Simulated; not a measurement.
# Fe (bcc type): a single-point run

The task is a single-point run on Fe (bcc type). The structure is shown as the input types it.

Program: an electronic-structure code. Level of theory: DFT, PBEsol, PAW with the program's default frozen-core files, scalar-relativistic. These are calculated values, not measurements.

**What is known from experiment.**

The phase is α-iron, space group Im-3m, stable at ambient pressure up to 911 °C and ferromagnetic below its Curie point. Values from reference works are called compiled below; they set the scale and are not fine tests.

The lattice constant is 2.83873 ± 0.00010 Å at room temperature and 4.2 GPa, from Rietveld refinement of neutron diffraction [2]. The bcc iron had formed by decomposition of a deuteride and made up just under half of the sample by mass [2]. A calculation should be compared at that pressure, since the lattice constant is larger at ambient pressure. In a 44 nm epitaxial film on MgO(001), EXAFS gives a nearest-neighbour distance of 2.467 ± 0.004 Å, with a general statistical error of 0.01 Å for such distances [5]. This is slightly below the usual bulk distance at ambient pressure.

The compiled room-temperature elastic constants are C₁₁ = 237, C₁₂ = 141 and C₄₄ = 116 GPa [1]. Polycrystalline iron has a Young's modulus of 213 GPa and a shear modulus of 83 GPa [8], which call for an orientational average of the calculated constants.

The compiled cohesive energy is 4.28 eV per atom at 0 K, relative to neutral ground-state atoms [7]. The α–γ transition at 911 °C takes up 0.90 kJ/mol [12]. It starts from paramagnetic iron, as the Curie point is 770 °C [10], so it does not measure the energy difference between ferromagnetic bcc and fcc iron at zero kelvin.

The same neutron refinement gives a moment of 2.1 ± 1.1 μB per atom [2], too uncertain to test a calculation; the usual value is roughly 2.2 μB. The compiled hyperfine field, from ⁵⁷Fe Mössbauer spectroscopy at 298 K, has a magnitude of 33.04 ± 0.03 T [3]; its sign is negative. The compiled spin-wave stiffness is 281 meV Å², one of several literature values between 266 and 310 meV Å² listed there [11], and the anisotropy constant K₁ is 4.8 × 10⁴ J/m³ at room temperature [9].

Low-temperature calorimetry gives a compiled electronic specific heat coefficient of 5.0 mJ/(mol K²) and a Debye temperature of 464 K [6]. The former includes many-body enhancement and so exceeds what the bare band density of states gives.

Valence-band photoemission at normal emission from epitaxial Fe on ZnSe(001) shows overlapping structures 0.3 and 0.8 eV below the Fermi level, and a further peak at 2.6 eV that is clear above two monolayers [13]. Earlier work on bulk Fe(001), quoted there, places the majority-spin features near Γ at 0.7 and 2.3 eV, and assigns a feature at 0.3 eV to minority spin [13]. Angular integration and photon energy may account for part of the difference. These are peak positions, not exact band energies at Γ, and correlation narrows the measured d bands relative to Kohn–Sham bands.

For the pure metal, the Fe 2p₃/₂ binding energy and the L₃ absorption edge both lie at 707.2 ± 0.1 eV [4]. Both involve a core hole, so neither should be compared with a ground-state core eigenvalue.

Sources

[1] a printed reference work, on elastic constants and waves in cubic crystals
[2] "Hexagonal Close-packed Iron Hydride behind the Conventional Phase Diagram" (2019, doi:10.1038/s41598-019-48817-7)
[3] a printed reference work, on Moessbauer parameters of iron-bearing minerals
[4] "Chemical Interaction and Electronic Structure in a Compositionally Complex Alloy: a Case Study by means of X-ray Absorption and X-ray Photoelectron Spectroscopy" (2020, arXiv:2009.11398)
[5] "Crystal structure and local ordering in epitaxial Fe$_{100-x}$Ga$_x$/MgO(001) films" (2018, arXiv:1802.08740)
[6] a printed reference work, on low temperature specific heats of metals
[7] a printed reference work, on covalent crystals and cohesive energies of elements
[8] a printed reference work, on elastic moduli of polycrystals and temperature coefficients
[9] a printed reference work, on magnetic properties of transition metals for spintronics
[10] a printed reference work, on magnetic properties of alloys, antiferromagnets and ferromagnetic elements
[11] a printed reference work, on exchange stiffness and micromagnetic parameters of ferromagnets
[12] a printed reference work, on enthalpies of phase change and heat capacities
[13] "Interface bonding of a ferromagnetic/semiconductor junction : a photoemission study of Fe/ZnSe(001)" (2006, arXiv:cond-mat/0601710)

The runs below aren't set against these values.

## 1. The starting structure

It takes space group Im-3m (No. 229, cubic). Conventional cell: a = 2.788 Å, b = 2.788 Å, c = 2.788 Å, α = 90.00°, β = 90.00°, γ = 90.00°. Fe (site symmetry m-3m) is surrounded by 8 Fe at 2.41 Å.

As a file:

```xyz
2
Lattice="-1.3941 1.3941 1.3941 1.3941 -1.3941 1.3941 2.7881 2.7881 0.0000" Properties=species:S:1:pos:R:3 pbc="T T T"
Fe    0.0000    0.0000    0.0000
Fe    1.3941    1.3941    1.3941
```

## 2. The calculation

input.yaml

```yaml
crystal:
  lattice:
    - [-1.3940650116, 1.3940650116, 1.3940650116]
    - [1.3940650116, -1.3940650116, 1.3940650116]
    - [2.7881300232, 2.7881300232, 0.0]
  atoms:
    - { symbol: Fe, position: [0.0, 0.0, 0.0], spin: 2.5 }
    - { symbol: Fe, position: [0.5, 0.5, 0.5], spin: 2.5 }
magnetization:
  spin_polarized: true
kpoints:
  mp_grid: { grid: [1, 1, 1] }
scf:
  occupations: { method: fermi_dirac, width: 0.1 }
  max_iter: 60
hamiltonian:
  xc: pbesol
  pseudopotentials: { kind: paw }
output:
  forces: true
  stress: true
  eigenvalues: true
```

The run is started by

```console
$ dft run input.yaml --threads 3 --pin off --max-ram 9216MiB --backend cpu --events-out ev --progress --plain --runs-dir out
```

Q: Will this input give a usable result? If not, why, and what should change?

The program finished normally, with warnings (stability check not made). It gives a pressure of 27 GPa, which is large; a structure far from rest gives such values too, whatever the setting.

Look at the input: kpoints.mp_grid.grid is [1, 1, 1]. The zone is sampled at a single point, which suits only large cells or molecules.

Run again and compare: set kpoints.mp_grid.grid to [18, 18, 10].

Of two timed runs behind this (inputs of 2 atoms), the shorter needed 0.83 s of wall time and the longer 18 s, on 3 threads of Arm Neoverse V1. The hosts were shared, and the program was a development build.
